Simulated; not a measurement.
SrCd, DFT, r2SCAN, PAW with the program's default frozen-core files, scalar-relativistic, run on 1 thread of Intel(R) Xeon(R) Platinum 8488C (Sapphire Rapids) on a shared host.

Structure from Materials Project entry mp-30496 (possibly hypothetical), not relaxed further. The listed cell was then made from it by scaling, straining or moving an atom.

Command: `dft run input.yaml --threads 1 --pin off --max-ram 2048MiB --backend cpu --events-out ev --progress --plain --runs-dir out`

```yaml
crystal:
  lattice:
    - [4.03562997, -0.0201781498, 0.0]
    - [-0.0201781498, 4.03562997, 0.0]
    - [0.0, 0.0, 4.03562997]
  atoms:
    - { symbol: Sr, position: [0.5, 0.5, 0.5] }
    - { symbol: Cd, position: [0.0, 0.0, 0.0] }
kpoints:
  mp_grid: { grid: [9, 9, 9] }
scf:
  occupations: { method: fermi_dirac, width: 0.05 }
hamiltonian:
  xc: r2scan
  pseudopotentials: { kind: paw }
output:
  forces: true
  stress: true
  eigenvalues: true
  efg: { contact_densities: true }
```

Q: How large is the problem that the program sets up?

A: 125 irreducible k-points, 1703 plane waves at Γ, 19 bands.

Q: Estimate the wall time.

A: 13 s of wall time for 7 SCF iterations. Times on shared machines scatter by tens of per cent.

Q: And the same cell and mesh by all-electron LAPW, asked for forces, stress, eigenvalues, on the same hardware?

A: 31 s.

Q: And the same cell and mesh by crystal-made all-electron datasets, asked for forces, stress, eigenvalues, efg, on the same hardware?

A: 54 s.
